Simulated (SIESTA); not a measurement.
## AgAu under changes of volume

One of the cells (17.522 Å³/atom); the others are scaled copies at fixed shape and fractional positions:

```
Au Ag
1.0
     2.93517    0.00000    0.00000
    -1.46758    2.54193    0.00000
     0.00000    0.00000    4.69691
Au Ag
1 1
Direct
  0.66667 0.33333 0.00000
  0.00000 0.00000 0.50000
```

The cell comes from a database or a generator and needn't be the stable form of this composition.

* Program: SIESTA 5.4.2
* Functional: PBEsol
* Potentials or basis: PseudoDojo 0.4 standard (PBEsol files)
* Basis: DZP (energy shift 0.003 Ry; two zetas on semicore shells)
* Grid cutoff: 800 Ry
* Energy shift: 0.003 Ry
* k mesh: 10 × 10 × 6
* Occupations: fermi-dirac, width 0.05 eV
* Spin: no spin polarisation

| volume (Å³/atom) | energy over the lowest point (meV/atom) | pressure (GPa) |
| --- | --- | --- |
| 16.470 | 6.29 | 4.6 |
| 16.821 | 0.00 | 1.3 |
| 17.171 | 0.37 | -1.6 |
| 17.522 | 6.63 | -4.1 |
| 17.872 | 18.15 | -6.4 |
| 18.223 | 34.26 | -8.3 |
| 18.573 | ? | ? |

Task: What does the run at 18.573 Å³/atom give?

Result: Energy over the lowest point 54.31 meV/atom; pressure -10.1 GPa.

Worked out: A Birch-Murnaghan fit of order 3 (a polynomial in V^(-2/3)) to the other rows has its minimum at 16.97 Å³/atom with B0 = V·E''(V) = 140 GPa and B' = 4.9 at fixed shape and positions, which overstates the stiffness. It gives 54.44 meV/atom at 18.573 Å³/atom, against the run's 54.31, and -dE/dV = -10.1 GPa, against -10.1.

Energies are extrapolated to zero smearing.

Caveats: short orbitals over semicore shells can move pressures by several GPa; the basis of atomic orbitals isn't converged, which shifts pressures, moduli and gaps.

Cost: 7 timed runs behind this (PBEsol single point; inputs of 2 atoms) took 42 to 47 s of wall time each (median 44 s), on one thread of Arm Neoverse V1. Launch command of the longest: `siesta AgAu.fdf > AgAu.out 2>&1`. The hosts were shared, so the times are rough.
